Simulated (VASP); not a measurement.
# MgTe (P6_3mc) in VASP: a series of runs

Aim: see how the results for MgTe move with the level of theory and the settings. Levels: r2SCAN, PBEsol. Tasks: band structure, Born charges and dielectric tensor, optical spectrum.

Program: VASP 6.6.1. These are calculated values, not measurements. Logs are shortened: lines on timing, memory, paths and dates and some standing lists are left out, and cuts for length are marked.

## 1. The crystal as given

It takes space group P6_3mc (No. 186, hexagonal). Conventional cell: a = 4.520 Å, b = 4.520 Å, c = 7.330 Å, α = 90.00°, β = 90.00°, γ = 120.00°. Te (site symmetry 3m) has 4 Mg at 2.74 to 2.82 Å as nearest neighbours. Mg (site symmetry 3m) has 4 Te at 2.74 to 2.82 Å as nearest neighbours.

## 2. Band structure, r2SCAN, spin-orbit coupling, no magnetisation

Input file INCAR:

```
PREC     = Accurate       # precision mode
ENCUT    = 520            # plane-wave cutoff, eV
EDIFF    = 1E-6           # SCF threshold, eV
ISMEAR   = -1             # smearing method
SIGMA    = 0.05           # smearing width, eV
LREAL    = False          # projectors in reciprocal space
LASPH    = True           # aspherical terms in the spheres
NELM     = 80             # most SCF steps
ALGO     = Normal         # electronic algorithm
ISIF     = 2              # what is computed and relaxed
LWAVE    = False          # write WAVECAR
LCHARG   = False          # write CHGCAR
MAGMOM   = 0 0 0 0 0 0 0 0 0 0 0 0 # initial moments
LORBIT   = 11             # projections on sites
LSORBIT  = True           # spin-orbit coupling
GGA_COMPAT= False        
METAGGA  = R2SCAN         # meta-GGA
LMIXTAU  = True         
NBANDS   = 30             # bands
```

Input file KPOINTS:

```
Automatic mesh
0
Gamma
  5 5 3
```

Input file POSCAR:

```
MgTe
1.0
    4.5200000000      0.0000000000      0.0000000000
   -2.2600000000      3.9144348251      0.0000000000
    0.0000000000      0.0000000000      7.3300000000
Te Mg
2 2
Direct
    0.6666666667      0.3333333333      0.8850000000
    0.3333333333      0.6666666667      0.3850000000
    0.6666666667      0.3333333333      0.5000000000
    0.3333333333      0.6666666667      0.0000000000
```

Input file KPOINTS_OPT:

```
path GMKGALHA,LM,KH
10
line-mode
reciprocal
 0.0000000000  0.0000000000  0.0000000000  G
 0.5000000000  0.0000000000  0.0000000000  M

 0.5000000000  0.0000000000  0.0000000000  M
 0.3333333333  0.3333333333  0.0000000000  K

 0.3333333333  0.3333333333  0.0000000000  K
 0.0000000000  0.0000000000  0.0000000000  G

 0.0000000000  0.0000000000  0.0000000000  G
 0.0000000000  0.0000000000  0.5000000000  A

 0.0000000000  0.0000000000  0.5000000000  A
 0.5000000000  0.0000000000  0.5000000000  L

 0.5000000000  0.0000000000  0.5000000000  L
 0.3333333333  0.3333333333  0.5000000000  H

 0.3333333333  0.3333333333  0.5000000000  H
 0.0000000000  0.0000000000  0.5000000000  A

 0.5000000000  0.0000000000  0.5000000000  L
 0.5000000000  0.0000000000  0.0000000000  M

 0.3333333333  0.3333333333  0.0000000000  K
 0.3333333333  0.3333333333  0.5000000000  H
```

Potentials or basis: VASP PAW PBE potentials, release 64 (Te, Mg).

Started as:

```sh
$ cat potpaw_PBE.64/Te/POTCAR potpaw_PBE.64/Mg/POTCAR > POTCAR
$ mpirun -np 1 vasp_ncl > vasp.out
```

OUTCAR:

```text
PREC = Accurate
   ENCUT = 520
   EDIFF = 1E-6
   ISMEAR = -1
   LREAL = False
   LASPH = True
   NELM = 80
   ISIF = 2
   LORBIT = 11
   LSORBIT = True
   METAGGA = R2SCAN

 ion  position               nearest neighbor table
   1  0.667  0.333  0.885-   4 2.74   4 2.74   4 2.74   3 2.82
   2  0.333  0.667  0.385-   3 2.74   3 2.74   3 2.74   4 2.82
   3  0.667  0.333  0.500-   2 2.74   2 2.74   2 2.74   1 2.82
   4  0.333  0.667  0.000-   1 2.74   1 2.74   1 2.74   2 2.82

  LATTYP: Found a hexagonal cell.
 ALAT       =     4.5200000000
 C/A-ratio  =     1.6216814159

  Lattice vectors:

 A1 = (   4.5200000000,   0.0000000000,   0.0000000000)
 A2 = (  -2.2600000000,   3.9144348251,   0.0000000000)
 A3 = (   0.0000000000,   0.0000000000,   7.3300000000)

Analysis of symmetry for initial positions (statically):
=====================================================================
 Subroutine PRICEL returns:
 Original cell was already a primitive cell.

 Routine SETGRP: Setting up the symmetry group for a
 hexagonal supercell.

 Subroutine GETGRP returns: Found 12 space group operations
 (whereof  6 operations were pure point group operations)
 out of a pool of 24 trial point group operations.

The static configuration has the point symmetry C_3v.
 The point group associated with its full space group is C_6v.

Analysis of symmetry for dynamics (positions and initial velocities):
=====================================================================
 Subroutine PRICEL returns:
 Original cell was already a primitive cell.

 Routine SETGRP: Setting up the symmetry group for a
 hexagonal supercell.

 Subroutine GETGRP returns: Found 12 space group operations
 (whereof  6 operations were pure point group operations)
 out of a pool of 24 trial point group operations.

The dynamic configuration has the point symmetry C_3v.
 The point group associated with its full space group is C_6v.

Analysis of structural, dynamic, and magnetic symmetry:
=====================================================================
 Subroutine PRICEL returns:
 Original cell was already a primitive cell.

 Routine SETGRP: Setting up the symmetry group for a
 hexagonal supercell.

 Subroutine GETGRP returns: Found 12 space group operations
 (whereof  6 operations were pure point group operations)
 out of a pool of 24 trial point group operations.

The overall configuration has the point symmetry C_3v.
 The point group associated with its full space group is C_6v.

 Subroutine INISYM returns: Found 12 space group operations
 (whereof  6 operations are pure point group operations),
 and found     1 'primitive' translations

----------------------------------------------------------------------------------------

                                     Primitive cell

  volume of cell :     129.6915

  direct lattice vectors                    reciprocal lattice vectors
     4.520000000  0.000000000  0.000000000     0.221238938  0.127732360  0.000000000
    -2.260000000  3.914434825  0.000000000     0.000000000  0.255464721  0.000000000
     0.000000000  0.000000000  7.330000000     0.000000000  0.000000000  0.136425648

  length of vectors
     4.520000000  4.520000000  7.330000000     0.255464721  0.255464721  0.136425648

  position of ions in fractional coordinates (direct lattice)
     0.666666667  0.333333333  0.885000000
     0.333333333  0.666666667  0.385000000
     0.666666667  0.333333333  0.500000000
     0.333333333  0.666666667  0.000000000

  ion indices of the primitive-cell ions
   primitive index   ion index
                 1           1
                 2           2
                 3           3
                 4           4

----------------------------------------------------------------------------------------

 KPOINTS: Automatic mesh

Automatic generation of k-mesh.
 Grid dimensions read from file:
 generate k-points for:    5    5    3

 Generating k-lattice:

[... 57 lines left out ...]
   ISIF   =      2    stress and relaxation
   ISYM   =      2    0-nonsym 1-usesym 2-fastsym
   POTIM  = 0.5000    time-step for ionic-motion
   TEBEG  =    0.0;   TEEND  =   0.0 temperature during run
   PSTRESS=    0.0 pullay stress
   NELECT =      16.0000    total number of electrons
   NUPDOWN=      -1.0000    fix difference up-down
   EMIN   =  10.00;   EMAX   =-10.00  energy-range for DOS
   EFERMI =   0.00;   METHOD = LEGACY
   ISMEAR =    -1;   SIGMA  =   0.05  broadening in eV -4-tet -1-fermi 0-gaus
   EFERMI_NEDOS =   21; number of points for ismear=-14 and -15
   IALGO  =     38    algorithm
   IMIX   =      4    mixing-type and parameters
     AMIX     =   0.40;   BMIX     =  1.00
     AMIX_MAG =   1.60;   BMIX_MAG =  1.00
  volume/ion in A,a.u.               =      32.42       218.80
  Fermi-wavevector in a.u.,A,eV,Ry     =   0.814975  1.540080  9.036777  0.664184
  Thomas-Fermi vector in A             =   1.924979
   LORBIT       =     11    0 simple, 1 ext, 2 COOP (PROOUT), +10 PAW based schemes
   METAGGA = R2SCAN    functional components
   LHFCALC =     F    Hartree Fock is set to
   AEXX    =    0.0000 exact exchange contribution
   IVDW    =     0    specifies the selected vdW correction
   LEPSILON=     F    determine dielectric tensor
   LRPA    =     F    only Hartree local field effects (RPA)
  energy-cutoff  :      520.00
  volume of cell :      129.69
 maximum number of plane-waves:      7110
 NGX is ok and might be reduce to    36
   NGX = 17   NGY = 17   NGZ = 27

 number of electron      16.0000000 magnetization      -0.0000000     -0.0000000     -0.0000000

 number of electron      16.0000000 magnetization       0.0000000      0.0000000      0.0000000

 number of electron      16.0000000 magnetization      -0.0000000     -0.0000000      0.0000000

 number of electron      16.0000000 magnetization       0.0000000     -0.0000000      0.0000000

 Free energy of the ion-electron system (eV)
  ---------------------------------------------------
  ext. energy  EPLUGINS =         0.00000000
  ---------------------------------------------------
  free energy    TOTEN  =       -63.47878826 eV

  energy without entropy =      -63.47878826  energy(sigma->0) =      -63.47878826

 E-fermi :   3.2474     XC(G=0):  -8.3359

 val. band max:        2.2662416613   @ k =   0.0000   0.0000   0.0000
 cond. band min:       5.3052812136   @ k =   0.0000   0.0000   0.0000
 fundamental gap:      3.0390395523
 Fermi energy:         3.2474022724

 k-point     1 :       0.0000    0.0000    0.0000
  band No.  band energies     occupation
      1      -8.7284      1.00000
      2      -8.7284      1.00000
      3      -8.0325      1.00000
      4      -8.0325      1.00000
      5      -1.4375      1.00000
      6      -1.4375      1.00000
[... 454 lines left out ...]
     27       9.4506      0.00000
     28       9.4648      0.00000
 [bands above 28 left out]

------------------------ aborting loop because EDIFF is reached ----------------------------------------

  FORCE on cell =-STRESS in cart. coord.  units (eV):
  Direction    XX          YY          ZZ          XY          YZ          ZX
  --------------------------------------------------------------------------------------
  -------------------------------------------------------------------------------------
  Total        1.7362655      1.7362655      0.6622572      0.0000000      0.0000000      0.0000000
  in kB       21.4494050     21.4494050      8.1813655      0.0000000      0.0000000      0.0000000
  external PRESSURE =      17.0267251 kB  Pullay stress =       0.0000000 kB

 VOLUME and BASIS-vectors are now :
 -----------------------------------------------------------------------------
  energy-cutoff  :      520.00
  volume of cell :      129.69
      direct lattice vectors                 reciprocal lattice vectors
     4.520000000  0.000000000  0.000000000     0.221238938  0.127732360  0.000000000
    -2.260000000  3.914434825  0.000000000     0.000000000  0.255464721  0.000000000
     0.000000000  0.000000000  7.330000000     0.000000000  0.000000000  0.136425648

 POSITION                                       TOTAL-FORCE (eV/Angst)
 -----------------------------------------------------------------------------------
      2.26000      1.30481      6.48705         0.000000      0.000000     -0.241851
     -0.00000      2.60962      2.82205         0.000000      0.000000     -0.241851
      2.26000      1.30481      3.66500         0.000000     -0.000000      0.241851
     -0.00000      2.60962      0.00000        -0.000000      0.000000      0.241851
 -----------------------------------------------------------------------------------
    total drift:                                0.000000     -0.000000      0.004237

  FREE ENERGIE OF THE ION-ELECTRON SYSTEM (eV)
  ---------------------------------------------------
  free  energy   TOTEN  =       -63.4787882613 eV

  energy  without entropy=      -63.4787882612  energy(sigma->0) =      -63.47878826

 Spin-Orbit-Coupling matrix elements

 Ion:    1  E_soc:     -0.1650467
 l=   1
     0.0000000    -0.0275161    -0.0273623
    -0.0275161     0.0000000    -0.0275161
    -0.0273623    -0.0275161     0.0000000
 l=   2
     0.0000000    -0.0000061     0.0000000    -0.0000061    -0.0000413
    -0.0000061     0.0000000    -0.0000306    -0.0000018    -0.0000061
     0.0000000    -0.0000306     0.0000000    -0.0000306     0.0000000
    -0.0000061    -0.0000018    -0.0000306     0.0000000    -0.0000061
    -0.0000413    -0.0000061     0.0000000    -0.0000061     0.0000000
 l=   3
     0.0000000     0.0000000     0.0000000     0.0000000     0.0000000     0.0000000     0.0000000
     0.0000000     0.0000000     0.0000000     0.0000000     0.0000000     0.0000000     0.0000000
     0.0000000     0.0000000     0.0000000     0.0000000     0.0000000     0.0000000     0.0000000
     0.0000000     0.0000000     0.0000000     0.0000000     0.0000000     0.0000000     0.0000000
[... 49 lines left out ...]
 l=   2
     0.0000000    -0.0000000     0.0000000    -0.0000000    -0.0000001
    -0.0000000     0.0000000    -0.0000001     0.0000000    -0.0000000
     0.0000000    -0.0000001     0.0000000    -0.0000001     0.0000000
    -0.0000000     0.0000000    -0.0000001     0.0000000    -0.0000000
    -0.0000001    -0.0000000     0.0000000    -0.0000000     0.0000000
 l=   3
     0.0000000     0.0000000     0.0000000     0.0000000     0.0000000     0.0000000     0.0000000
     0.0000000     0.0000000     0.0000000     0.0000000     0.0000000     0.0000000     0.0000000
     0.0000000     0.0000000     0.0000000     0.0000000     0.0000000     0.0000000     0.0000000
     0.0000000     0.0000000     0.0000000     0.0000000     0.0000000     0.0000000     0.0000000
     0.0000000     0.0000000     0.0000000     0.0000000     0.0000000     0.0000000     0.0000000
     0.0000000     0.0000000     0.0000000     0.0000000     0.0000000     0.0000000     0.0000000
     0.0000000     0.0000000     0.0000000     0.0000000     0.0000000     0.0000000     0.0000000

 total charge

# of ion       s       p       d       tot
------------------------------------------
    1        1.338   2.231   0.010   3.579
    2        1.338   2.231   0.010   3.579
    3        0.162   0.132   0.025   0.319
    4        0.162   0.132   0.025   0.319
--------------------------------------------------
tot          3.000   4.726   0.071   7.797

 magnetization (x)

# of ion       s       p       d       tot
------------------------------------------
    1        0.000   0.000   0.000   0.000
    2        0.000  -0.000   0.000  -0.000
    3        0.000   0.000   0.000   0.000
    4        0.000   0.000   0.000   0.000
--------------------------------------------------
tot          0.000   0.000   0.000   0.000

 magnetization (y)

# of ion       s       p       d       tot
------------------------------------------
    1        0.000   0.000   0.000   0.000
    2        0.000  -0.000  -0.000  -0.000
    3        0.000   0.000  -0.000  -0.000
    4        0.000   0.000   0.000   0.000
--------------------------------------------------
tot          0.000   0.000  -0.000  -0.000

 magnetization (z)

# of ion       s       p       d       tot
------------------------------------------
    1       -0.000   0.000   0.000   0.000
    2        0.000   0.000  -0.000  -0.000
    3        0.000  -0.000   0.000   0.000
    4        0.000   0.000   0.000   0.000
--------------------------------------------------
tot          0.000   0.000   0.000   0.000
```

It took 35 min on 1 thread of Intel Xeon Platinum 8488C (Sapphire Rapids), shared host; peak memory 0.7 GiB.

What came out:

| Item | Value |
| --- | --- |
| Free energy | -63.4788 eV |
| Pressure | 1.7 GPa |
| Largest force | 0.242 eV/Å |
| Valence electrons inside the program's atomic spheres | Te 3.58; Mg 0.32 |

Forces in eV/Å, atoms in the order of the input:
```
Te   0.000  0.000 -0.242
Te   0.000  0.000 -0.242
Mg   0.000  0.000  0.242
Mg   0.000  0.000  0.242
```

Caveat: the PAW data sets were made with another functional, which shifts forces and pressure a little.

(Continued in part 2 of 3.)
